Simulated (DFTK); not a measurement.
The system is ScB2.

```xyz
3
Lattice="3.1500 0.0000 0.0000 -1.5750 2.7280 0.0000 0.0000 0.0000 3.5200" Properties=species:S:1:pos:R:3 pbc="T T T"
Sc    0.0000    0.0000    0.0000
B     1.5750    0.9093    1.7600
B     0.0000    1.8187    1.7600
```

| Quantity | Value |
| --- | --- |
| Program | DFTK 0.8.2 |
| Task | single point |
| Functional | PBE |
| Potentials or basis | dojo.nc.sr.pbe.v0_4_1.standard.upf (PBE) |
| Cutoff | 1061 eV |
| k mesh | 10 × 10 × 8 |
| Occupations | fermi-dirac, width 0.05 eV |
| Spin | no spin polarisation |

On this cell: pressure -1.0 GPa; largest force under 0.003 eV/Å; band gap on the k mesh none (metal or under the smearing width).

The same run follows on a disturbed copy (atoms moved at random, drawn with an rms of 0.05 Å):

```
CELL_PARAMETERS angstrom
3.15000 0.00000 0.00000
-1.57500 2.72798 0.00000
0.00000 0.00000 3.52000
ATOMIC_POSITIONS crystal
Sc 0.00754 0.99281 0.99273
B 0.64789 0.34442 0.50063
B 0.34732 0.66109 0.48738
```

Task: What changes?

Result: The energy (extrapolated to zero smearing) moves by +48.0 meV/atom; pressure 0.7 GPa; largest force 2.163 eV/Å; band gap on the k mesh none (metal or under the smearing width).

Forces on the atoms (eV/Å):
```
Sc  -0.400  0.223  0.049
B    1.938 -0.896 -0.340
B   -1.538  0.673  0.292
```

Stress tensor (GPa, compression positive):
```
 1.10  0.16 -0.03
 0.16  0.04 -0.03
-0.03 -0.03  0.99
```

Cost: of two timed runs behind this (PBE single point; inputs of 3 atoms), the shorter needed 2.2 min of wall time and the longer 20 min, on one thread of AMD EPYC 7R43 (Zen 3) or Intel Xeon Platinum 8375C (Ice Lake). Launch command: `julia --threads=1 run.jl`. The hosts were shared with other jobs.
